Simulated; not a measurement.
NiS under changes of volume

One of the cells (13.562 Å³/atom); the others are scaled copies at fixed shape and fractional positions:

```
Ni S
1.0
     3.42500    0.00000    0.00000
    -1.71250    2.96614    0.00000
     0.00000    0.00000    5.34000
Ni S
2 2
Direct
  0.00000 0.00000 0.50000
  0.00000 0.00000 0.00000
  0.66667 0.33333 0.75000
  0.33333 0.66667 0.25000
```

- Program: an electronic-structure code
- Functional: LDA
- Potentials or basis: built-in PAW
- Cutoff: 420 eV (not typed: the program's choice for these potentials)
- k mesh: 9 × 9 × 5
- Occupations: fermi-dirac, width 0.05 eV
- Spin: collinear spin, ferromagnetic start
- Starting moments: [1.0, 1.0, 0.0, 0.0] μB

| volume (Å³/atom) | energy over the lowest point (meV/atom) | pressure (GPa) |
| --- | --- | --- |
| 12.749 | 0.00 | -4.4 |
| 13.020 | 10.13 | -7.5 |
| 13.291 | ? | ? |
| 13.562 | 44.33 | -12.5 |
| 13.834 | 67.35 | -14.6 |
| 14.105 | 93.68 | -16.4 |
| 14.376 | 122.94 | -18.1 |

Q: What does the run at 13.291 Å³/atom give?

A: Energy over the lowest point 25.10 meV/atom; pressure -10.1 GPa.

Worked out: A Birch-Murnaghan fit of order 3 (a polynomial in V^(-2/3)) to the other rows has its minimum at 12.40 Å³/atom, just outside them, with B0 = V·E''(V) = 171 GPa and B' = 4.6 at fixed shape and positions, which overstates the stiffness. It gives 25.10 meV/atom at 13.291 Å³/atom, against the run's 25.10, and -dE/dV = -10.1 GPa, against -10.1.

Energies are extrapolated to zero smearing.

Caveats: the PAW data sets come from PBE, with cores solved anew for the run's functional, which leaves a small shift of forces and pressure; the starting moments weren't kept.

Time and hardware: 7 timed runs behind this (LDA single point; inputs of 4 atoms) took 9.9 to 12 s of wall time each (median 11 s), on 2 threads of Intel Xeon at 2.5 GHz (Skylake/Cascade Lake). Launch command: `dft run input.yaml --threads 2 --pin off --max-ram 5632MiB --backend cpu --events-out ev --progress --plain --runs-dir out`. The hosts were shared, and the program was a development build.
